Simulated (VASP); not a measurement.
# LiBr (P6_3mc) in VASP: further runs

Runs on LiBr. Level: PBE+D3(BJ). Tasks: single point, relaxation of cell and atoms.

Program: VASP 6.6.1. These are calculated values, not measurements. Logs are shortened: lines on timing, memory, paths and dates and some standing lists are left out, and cuts for length are marked.

### 1 Starting point

It takes space group P6_3mc (No. 186, hexagonal). Conventional cell: a = 4.093 Å, b = 4.093 Å, c = 6.595 Å, α = 90.00°, β = 90.00°, γ = 120.00°. Li (site symmetry 3m) is surrounded by 4 Br at 2.49 to 2.50 Å. Br (site symmetry 3m) has 4 Li at 2.49 to 2.50 Å as nearest neighbours.

The cell comes from a database or a generator and needn't be the stable form of this composition.

### 2 Single point, PBE+D3(BJ)

INCAR

```
SYSTEM = LiBr
  ALGO = Fast
  EDIFF = 1E-6
  ENCUT = 520
  GGA = PE
  ISIF = 2
  ISMEAR = 0
  IVDW = 12
  LASPH = .TRUE.
  LCHARG = .FALSE.
  LREAL = .FALSE.
  LWAVE = .FALSE.
  NBANDS = 18
  NELM = 100
  PREC = Accurate
  SIGMA = 0.02
```

KPOINTS

```
k-points
0
G
  6 6 4
  0 0 0
```

POSCAR

```
LiBr
1.0
    4.0926556481      0.0000000000      0.0000000000
   -2.0463278241      3.5443437602      0.0000000000
    0.0000000000      0.0000000000      6.5948596682
Li Br
2 2
Direct
    0.6666666667      0.3333333333      0.8770172325
    0.3333333333      0.6666666667      0.3770172325
    0.6666666667      0.3333333333      0.4979807525
    0.3333333333      0.6666666667      0.9979807525
```

Potentials or basis: VASP PAW PBE potentials, release 64 (Li_sv, Br).

Command:

```console
$ cat potpaw_PBE.64/Li_sv/POTCAR potpaw_PBE.64/Br/POTCAR > POTCAR
$ mpirun -np 1 vasp_std > vasp.out
```

OUTCAR:

```text
SYSTEM = LiBr
   EDIFF = 1E-6
   ENCUT = 520
   GGA = PE
   ISIF = 2
   ISMEAR = 0
   IVDW = 12
   LASPH = .TRUE.
   LREAL = .FALSE.
   NELM = 100
   PREC = Accurate
 IVDW          = 12

 ion  position               nearest neighbor table
   1  0.667  0.333  0.877-   4 2.49   4 2.49   4 2.49   3 2.50
   2  0.333  0.667  0.377-   3 2.49   3 2.49   3 2.49   4 2.50
   3  0.667  0.333  0.498-   2 2.49   2 2.49   2 2.49   1 2.50
   4  0.333  0.667  0.998-   1 2.49   1 2.49   1 2.49   2 2.50

  LATTYP: Found a hexagonal cell.
 ALAT       =     4.0926556481
 C/A-ratio  =     1.6113888475

  Lattice vectors:

 A1 = (   4.0926556481,   0.0000000000,   0.0000000000)
 A2 = (  -2.0463278241,   3.5443437602,   0.0000000000)
 A3 = (   0.0000000000,   0.0000000000,   6.5948596682)

Analysis of symmetry for initial positions (statically):
=====================================================================
 Subroutine PRICEL returns:
 Original cell was already a primitive cell.

 Routine SETGRP: Setting up the symmetry group for a
 hexagonal supercell.

 Subroutine GETGRP returns: Found 12 space group operations
 (whereof  6 operations were pure point group operations)
 out of a pool of 24 trial point group operations.

The static configuration has the point symmetry C_3v.
 The point group associated with its full space group is C_6v.

Analysis of symmetry for dynamics (positions and initial velocities):
=====================================================================
 Subroutine PRICEL returns:
 Original cell was already a primitive cell.

 Routine SETGRP: Setting up the symmetry group for a
 hexagonal supercell.

 Subroutine GETGRP returns: Found 12 space group operations
 (whereof  6 operations were pure point group operations)
 out of a pool of 24 trial point group operations.

The dynamic configuration has the point symmetry C_3v.
 The point group associated with its full space group is C_6v.

 Subroutine INISYM returns: Found 12 space group operations
 (whereof  6 operations are pure point group operations),
 and found     1 'primitive' translations

----------------------------------------------------------------------------------------

                                     Primitive cell

  volume of cell :      95.6636

  direct lattice vectors                    reciprocal lattice vectors
     4.092655648  0.000000000  0.000000000     0.244340127  0.141069838  0.000000000
    -2.046327824  3.544343760  0.000000000     0.000000000  0.282139676  0.000000000
     0.000000000  0.000000000  6.594859668     0.000000000  0.000000000  0.151633249

  length of vectors
     4.092655648  4.092655648  6.594859668     0.282139676  0.282139676  0.151633249

  position of ions in fractional coordinates (direct lattice)
     0.666666667  0.333333333  0.877017233
     0.333333333  0.666666667  0.377017233
     0.666666667  0.333333333  0.497980752
     0.333333333  0.666666667  0.997980752

  ion indices of the primitive-cell ions
   primitive index   ion index
                 1           1
                 2           2
                 3           3
                 4           4

----------------------------------------------------------------------------------------

 KPOINTS: k-points

Automatic generation of k-mesh.
 Grid dimensions read from file:
 generate k-points for:    6    6    4

 Generating k-lattice:

  Cartesian coordinates                     Fractional coordinates (reciprocal lattice)
     0.040723354  0.023511640  0.000000000     0.166666667  0.000000000  0.000000000
     0.000000000  0.047023279  0.000000000     0.000000000  0.166666667  0.000000000
     0.000000000  0.000000000  0.037908312     0.000000000  0.000000000  0.250000000

  Length of vectors
     0.047023279  0.047023279  0.037908312

  Shift w.r.t. Gamma in fractional coordinates (k-lattice)
     0.000000000  0.000000000  0.000000000

 Subroutine IBZKPT returns following result:
 ===========================================

 Found     21 irreducible k-points:

 Following reciprocal coordinates:
            Coordinates               Weight
  0.000000  0.000000  0.000000      1.000000
  0.166667  0.000000  0.000000      6.000000
  0.333333  0.000000  0.000000      6.000000
  0.500000  0.000000  0.000000      3.000000
  0.166667  0.166667  0.000000      6.000000
  0.333333  0.166667  0.000000     12.000000
[... 13 lines left out ...]
  0.333333  0.166667  0.500000     12.000000
  0.333333  0.333333  0.500000      2.000000
   k-points           NKPTS =     21   k-points in BZ     NKDIM =     21   number of bands    NBANDS=     18
   number of dos      NEDOS =    301   number of ions     NIONS =      4
   total plane-waves  NPLWV =  45000
   dimension x,y,z NGX =    30 NGY =   30 NGZ =   50
   dimension x,y,z NGXF=    60 NGYF=   60 NGZF=  100
   ions per type =               2   2
   NGX,Y,Z   is equivalent  to a cutoff of  12.19, 12.19, 12.60 a.u.
   NGXF,Y,Z  is equivalent  to a cutoff of  24.37, 24.37, 25.21 a.u.
 SYSTEM =  LiBr
   PREC   = accura    normal or accurate (medium, high low for compatibility)
   ISTART =      0    job   : 0-new  1-cont  2-samecut
   ICHARG =      2    charge: 1-file 2-atom 10-const
   ISPIN  =      1    spin polarized calculation?
   LNONCOLLINEAR =      F non collinear calculations
   LSORBIT =      F    spin-orbit coupling
   LASPH  =      T    aspherical Exc in radial PAW
   ENCUT  =  520.0 eV  38.22 Ry    6.18 a.u.   7.61  7.61 12.26*2*pi/ulx,y,z
   NELM   =    100;   NELMIN=  2; NELMDL= -5     # of ELM steps
   EDIFF  = 0.1E-05   stopping-criterion for ELM
   LREAL  =      F    real-space projection
   EDIFFG = 0.1E-04   stopping-criterion for IOM
   NSW    =      0    number of steps for IOM
   IBRION =     -1    ionic relax: 0-MD 1-quasi-New 2-CG
   NFREE  =      0    steps in history (QN), initial steepest desc. (CG)
   ISIF   =      2    stress and relaxation
   ISYM   =      2    0-nonsym 1-usesym 2-fastsym
   POTIM  = 0.5000    time-step for ionic-motion
   TEBEG  =    0.0;   TEEND  =   0.0 temperature during run
   PSTRESS=    0.0 pullay stress
   NELECT =      20.0000    total number of electrons
   NUPDOWN=      -1.0000    fix difference up-down
   EMIN   =  10.00;   EMAX   =-10.00  energy-range for DOS
   EFERMI =   0.00;   METHOD = LEGACY
   ISMEAR =     0;   SIGMA  =   0.02  broadening in eV -4-tet -1-fermi 0-gaus
   EFERMI_NEDOS =   21; number of points for ismear=-14 and -15
   IALGO  =     68    algorithm
   IMIX   =      4    mixing-type and parameters
     AMIX     =   0.40;   BMIX     =  1.00
     AMIX_MAG =   1.60;   BMIX_MAG =  1.00
  volume/ion in A,a.u.               =      23.92       161.39
  Fermi-wavevector in a.u.,A,eV,Ry     =   0.971634  1.836122 12.844884  0.944072
  Thomas-Fermi vector in A             =   2.101867
   LORBIT       =      0    0 simple, 1 ext, 2 COOP (PROOUT), +10 PAW based schemes
   GGA     = PE    functional components
   LHFCALC =     F    Hartree Fock is set to
   AEXX    =    0.0000 exact exchange contribution
   IVDW    =    12    specifies the selected vdW correction
   LEPSILON=     F    determine dielectric tensor
   LRPA    =     F    only Hartree local field effects (RPA)
 non-spin polarized calculation
 RMM-DIIS sequential band-by-band and
 Gauss-broadening in eV      SIGMA  =   0.02
  energy-cutoff  :      520.00
  volume of cell :       95.66
 maximum number of plane-waves:      2604
   NGX = 15   NGY = 15   NGZ = 25

 number of electron      19.9999994 magnetization

 Free energy of the ion-electron system (eV)
  ---------------------------------------------------
  ext. energy  EPLUGINS =         0.00000000
  ---------------------------------------------------
  free energy    TOTEN  =       -13.36965505 eV

  energy without entropy =      -13.36965505  energy(sigma->0) =      -13.36965505

 E-fermi :  -0.8495     XC(G=0):  -7.6544

 val. band max:       -0.9600130765   @ k =   0.0000   0.0000   0.0000
 cond. band min:       4.1449407572   @ k =   0.0000   0.0000   0.0000
 fundamental gap:      5.1049538336
 Fermi energy:        -0.8495153271

 k-point     1 :       0.0000    0.0000    0.0000
  band No.  band energies     occupation
      1     -44.6041      2.00000
      2     -44.6032      2.00000
      3     -13.9436      2.00000
      4     -13.6494      2.00000
      5      -3.2545      2.00000
      6      -1.3874      2.00000
[... 10 lines left out ...]
     17       8.6984      0.00000
     18       9.5363      0.00000

 k-point     2 :       0.1667    0.0000    0.0000
  band No.  band energies     occupation
      1     -44.6039      2.00000
      2     -44.6032      2.00000
      3     -13.8856      2.00000
      4     -13.6240      2.00000
      5      -3.1017      2.00000
      6      -1.8502      2.00000
[... 10 lines left out ...]
     17       8.9612      0.00000
     18       9.2905      0.00000

 k-point     3 :       0.3333    0.0000    0.0000
  band No.  band energies     occupation
      1     -44.6035      2.00000
      2     -44.6030      2.00000
      3     -13.7548      2.00000
      4     -13.5828      2.00000
      5      -2.8162      2.00000
      6      -2.5444      2.00000
[... 10 lines left out ...]
     17       9.5761      0.00000
     18      10.4885      0.00000

 k-point     4 :       0.5000    0.0000    0.0000
  band No.  band energies     occupation
      1     -44.6033      2.00000
      2     -44.6030      2.00000
      3     -13.6707      2.00000
      4     -13.5779      2.00000
      5      -3.0748      2.00000
      6      -2.5641      2.00000
[... 312 lines left out ...]
      4     -13.6932      2.00000
      5      -2.5840      2.00000
      6      -2.5840      2.00000
[... 10 lines left out ...]
     17       9.3125      0.00000
     18       9.3125      0.00000

 k-point    20 :       0.3333    0.1667    0.5000
  band No.  band energies     occupation
      1     -44.6031      2.00000
      2     -44.6031      2.00000
      3     -13.6251      2.00000
      4     -13.6251      2.00000
      5      -2.8861      2.00000
      6      -2.8861      2.00000
[... 10 lines left out ...]
     17      10.0864      0.00000
     18      10.0864      0.00000

 k-point    21 :       0.3333    0.3333    0.5000
  band No.  band energies     occupation
      1     -44.6031      2.00000
      2     -44.6031      2.00000
      3     -13.6019      2.00000
      4     -13.6019      2.00000
      5      -2.6907      2.00000
      6      -2.6907      2.00000
[... 10 lines left out ...]
     17      10.1555      0.00000
     18      10.1672      0.00000

------------------------ aborting loop because EDIFF is reached ----------------------------------------

 Edisp (eV)   -0.81695

 E8    (eV) :    -0.3304

  FORCE on cell =-STRESS in cart. coord.  units (eV):
  Direction    XX          YY          ZZ          XY          YZ          ZX
  --------------------------------------------------------------------------------------
  -------------------------------------------------------------------------------------
  Total      -0.01117    -0.01117    -0.01668     0.00000     0.00000     0.00000
  in kB      -0.18716    -0.18716    -0.27941     0.00000     0.00000     0.00000
  external pressure =       -0.22 kB  Pullay stress =        0.00 kB

 VOLUME and BASIS-vectors are now :
 -----------------------------------------------------------------------------
  energy-cutoff  :      520.00
  volume of cell :       95.66
      direct lattice vectors                 reciprocal lattice vectors
     4.092655648  0.000000000  0.000000000     0.244340127  0.141069838  0.000000000
    -2.046327824  3.544343760  0.000000000     0.000000000  0.282139676  0.000000000
     0.000000000  0.000000000  6.594859668     0.000000000  0.000000000  0.151633249

 POSITION                                       TOTAL-FORCE (eV/Angst)
 -----------------------------------------------------------------------------------
      2.04633      1.18145      5.78381         0.000000     -0.000000      0.000915
     -0.00000      2.36290      2.48638        -0.000000     -0.000000      0.000915
      2.04633      1.18145      3.28411         0.000000     -0.000000     -0.000915
     -0.00000      2.36290      6.58154        -0.000000      0.000000     -0.000915
 -----------------------------------------------------------------------------------
    total drift:                               -0.000000     -0.000001     -0.000120

  FREE ENERGIE OF THE ION-ELECTRON SYSTEM (eV)
  ---------------------------------------------------
  free  energy   TOTEN  =       -14.1866062521 eV

  energy  without entropy=      -14.1866062521  energy(sigma->0) =      -14.18660625
```

It took 1.8 min on 1 thread of AMD EPYC, shared host; peak memory 0.18 GiB.

What came out:

| Property | Result |
| --- | --- |
| Free energy | -14.1866 eV |
| Band gap on the k mesh | 5.10 eV, direct |
| Dispersion energy per atom | -0.204 eV |

Levels at points of the mesh, in eV from the valence-band top:
| k point | band 6 | band 7 | band 8 | band 9 | band 10 | band 11 | band 12 | band 13 | band 14 | band 15 |
| --- | --- | --- | --- | --- | --- | --- | --- | --- | --- | --- |
| (0.00, 0.00, 0.00) | -0.43 | -0.43 | -0.05 | -0.05 | 0.00 | 5.10 | 7.03 | 8.68 | 8.68 | 9.10 |
| (0.50, 0.00, 0.00) | -1.60 | -1.33 | -1.02 | -0.68 | -0.38 | 6.87 | 6.92 | 7.93 | 9.03 | 9.93 |
| (0.00, 0.00, 0.50) | -1.31 | -0.25 | -0.25 | -0.25 | -0.25 | 6.43 | 6.43 | 8.92 | 8.92 | 8.92 |
| (0.50, 0.00, 0.50) | -2.08 | -0.72 | -0.72 | -0.68 | -0.68 | 6.36 | 6.36 | 8.65 | 8.65 | 10.53 |

Caveat: the cutoff is under 1.25 times the usual one of these potentials, so pressure, stress and relaxed cells hold a basis-set (Pulay) error.

### 3 Relaxation of cell and atoms, PBE+D3(BJ)

This run uses another cell than the first one, of 24.84 Å³/atom, 1.038 times its volume.

INCAR

```
PREC = Accurate
ENCUT = 600
EDIFF = 1E-7
ISMEAR = 0
SIGMA = 0.02
LREAL = False
LASPH = True
NELM = 100
ALGO = Normal
ISIF = 3
LWAVE = False
LCHARG = False
GGA = PE
IVDW = 12
IBRION = 2
NSW = 100
EDIFFG = -0.01
```

KPOINTS

```
regular mesh
0
Gamma
  6 6 4
```

POSCAR

```
LiBr
1.0
    4.1398711200      0.0000000000      0.0000000000
   -2.0699355600      3.5852334500      0.0000000000
    0.0000000000      0.0000000000      6.6932916600
Li Br
2 2
Direct
    0.6666666900      0.3333333400      0.8768752200
    0.3333333400      0.6666666900      0.3768752500
    0.6666666900      0.3333333400      0.4981227500
    0.3333333400      0.6666666900      0.9981227500
```

Potentials or basis: VASP PAW PBE potentials, release 64 (Li_sv, Br).

Command:

```console
$ cat potpaw_PBE.64/Li_sv/POTCAR potpaw_PBE.64/Br/POTCAR > POTCAR
$ mpirun -np 1 vasp_std > vasp.out
```

Run time: 2.9 min. Hardware: 1 thread of AMD EPYC, shared host; peak memory 0.24 GiB.

It converged, with:

```yaml
Free_energy: -14.1874 eV
Relaxed_volume: 23.88 Å³/atom
Relaxed_cell: a = 4.088 Å, b = 4.088 Å, c = 6.599 Å, α = 90.00°, β = 90.00°, γ = 120.00°
Space_group_after_relaxing_to_0.05_Å: P6_3mc (No. 186)
Energy_gained_by_relaxing: 2.6 meV/atom
Ionic_steps: 3
Pressure_after_relaxing: 0.0 GPa
Band_gap_on_the_k_mesh: 5.11 eV, direct
Dispersion_energy_per_atom: -0.205 eV
```

The path:
```tsv
step	energy change (eV)	largest force (eV/Å)	pressure (GPa)	volume (Å³)
1	0.0000	0.0046	-0.84	99.34
2	-0.0076	0.0022	-0.46	97.49
3	-0.0105	0.0011	-0.01	95.52
```

Final structure:
```yaml
crystal:
  lattice:
    - [4.08828, 0.00000, 0.00000]
    - [-2.04414, 3.54056, 0.00000]
    - [0.00000, 0.00000, 6.59872]
  atoms:
    - { symbol: Li, position: [0.66667, 0.33333, 0.87681] }
    - { symbol: Li, position: [0.33333, 0.66667, 0.37681] }
    - { symbol: Br, position: [0.66667, 0.33333, 0.49819] }
    - { symbol: Br, position: [0.33333, 0.66667, 0.99819] }
```

Levels at points of the mesh, in eV from the valence-band top:
```csv
k point,band 7,band 8,band 9,band 10,band 11,band 12,band 13,band 14
"(0.00, 0.00, 0.00)",-0.42,-0.05,-0.05,0.00,5.11,7.04,8.69,8.69
"(0.50, 0.00, 0.00)",-1.32,-1.01,-0.68,-0.38,6.87,6.92,7.94,9.03
"(0.00, 0.00, 0.50)",-0.24,-0.24,-0.24,-0.24,6.44,6.44,8.94,8.94
"(0.50, 0.00, 0.50)",-0.72,-0.72,-0.68,-0.68,6.37,6.37,8.66,8.66
```

Caveat: the cutoff is under 1.25 times the usual one of these potentials, so pressure, stress and relaxed cells hold a basis-set (Pulay) error.

### 4 Single point, PBE+D3(BJ)

This run uses another cell than the first one, of 24.84 Å³/atom, 1.038 times its volume.

INCAR

```
SYSTEM = LiBr
ALGO = Normal
EDIFF = 1E-7
ENCUT = 520
GGA = PE
ISIF = 2
ISMEAR = 0
IVDW = 12
LASPH = .True.
LCHARG = .False.
LREAL = .False.
LWAVE = .False.
NBANDS = 18
NELM = 60
PREC = Accurate
SIGMA = 0.1
```

KPOINTS

```
k-points
0
Gamma
  6 6 4
  0 0 0
```

POSCAR is that of step 3.

Command:

```console
$ cat potpaw_PBE.64/Li_sv/POTCAR potpaw_PBE.64/Br/POTCAR > POTCAR
$ mpirun -np 1 vasp_std > vasp.out
```

It took 79 s on 1 thread of AMD EPYC, shared host; peak memory 0.19 GiB.

Results (log left out):

```
Free energy                : -14.1777 eV
Largest force              : 0.005 eV/Å
Band gap on the k mesh     : 5.01 eV, direct
Dispersion energy per atom : -0.196 eV
```

Forces in eV/Å, atoms in the order of the input:
```
Li   0.000  0.000 -0.005
Li   0.000  0.000 -0.005
Br   0.000  0.000  0.005
Br   0.000  0.000  0.005
```

Levels at points of the mesh, in eV from the valence-band top:
| k point | band 7 | band 8 | band 9 | band 10 | band 11 | band 12 | band 13 | band 14 |
| --- | --- | --- | --- | --- | --- | --- | --- | --- |
| (0.00, 0.00, 0.00) | -0.39 | -0.04 | -0.04 | 0.00 | 5.01 | 6.96 | 8.67 | 8.67 |
| (0.50, 0.00, 0.00) | -1.24 | -0.94 | -0.63 | -0.35 | 6.85 | 6.92 | 7.84 | 9.01 |
| (0.00, 0.00, 0.50) | -0.22 | -0.22 | -0.22 | -0.22 | 6.32 | 6.32 | 8.91 | 8.91 |
| (0.50, 0.00, 0.50) | -0.67 | -0.67 | -0.63 | -0.63 | 6.36 | 6.36 | 8.61 | 8.61 |

Caveat: the cutoff is under 1.25 times the usual one of these potentials, so pressure, stress and relaxed cells hold a basis-set (Pulay) error. Expect the measured gap to be larger: semilocal functionals such as PBE lack the derivative discontinuity.

### 5 Overview

| task | cell | cutoff (eV) | smearing | gap on the mesh (eV) |
| --- | --- | --- | --- | --- |
| single point | P6_3mc, 23.92 Å³/atom | 520 | gaussian 0.02 eV | 5.10 |
| relaxation of cell and atoms | relaxed | 600 | gaussian 0.02 eV | 5.11 |
| single point | P6_3mc, 24.84 Å³/atom | 520 | gaussian 0.1 eV | 5.01 |

Alike in all rows: level PBE+D3(BJ); potentials or basis VASP PAW PBE potentials, release 64 (Li_sv, Br); no spin polarisation; k mesh 6 × 6 × 4.

Caveats: the cutoff is under 1.25 times the usual one of these potentials, so pressure, stress and relaxed cells hold a basis-set (Pulay) error.

Absolute energies hang on the potentials; compare differences alone.
